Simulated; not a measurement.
## ZnIn3: moving Zn off its site

ZnIn3, Fm-3m, a = 7.377 Å. The structure is a Materials Project entry; whether it is the stable form wasn't checked. The program: PBE, PAW, 420 eV, Γ-centred 12×12×12 mesh on 4 atoms, Gaussian smearing 0.15 eV; no spin polarisation.

```yaml
crystal:
  lattice:
    - [0.00000, 3.68860, 3.68860]
    - [3.68860, 0.00000, 3.68860]
    - [3.68860, 3.68860, 0.00000]
  atoms:
    - { symbol: Zn, position: [0.00000, 0.00000, 0.00000] }
    - { symbol: In, position: [0.25000, 0.25000, 0.25000] }
    - { symbol: In, position: [0.75000, 0.75000, 0.75000] }
    - { symbol: In, position: [0.50000, 0.50000, 0.50000] }
```

Atom 1 (Zn) moves by x along the unit vector (1.000, 0.000, 0.000), with its periodic images; all else is held. y is the free energy of the cell over the start, F the force along the path summed over the moved atoms. Symmetry makes y even in x.

| x (Å) | y (meV) | F (eV/Å) |
| --- | --- | --- |
| -0.450 | 77.6 | 0.35 |
| -0.150 | 8.6 | 0.11 |
| 0.000 | 0.0 | 0.00 |
| 0.225 | 19.3 | -0.17 |
| 0.300 | 34.3 | -0.23 |
| 0.375 | ? | ? |

**Question.** Fit y = c2 x² + c4 x⁴ to the energies of the other rows, give the force constant, and predict energy and force of the missing row.

**Answer.** Least squares on the rows shown. y = 380.1 x² + 15.40 x⁴. The force constant is 2 c2 = 0.760 eV/Å² (for all images moving together, not for a lone atom). The force −dy/dx at the missing row is -0.29 eV/Å (computed -0.29). At x = 0.375 the fit asked for gives 53.8 meV. The run gave 53.7 meV, so the fit is 0.1 meV too high, a small miss on the scale of the series.

Cost: 6 runs of about 1.9 core-minutes in all, on Intel Xeon 6975P-C (Granite Rapids) (shared hosts).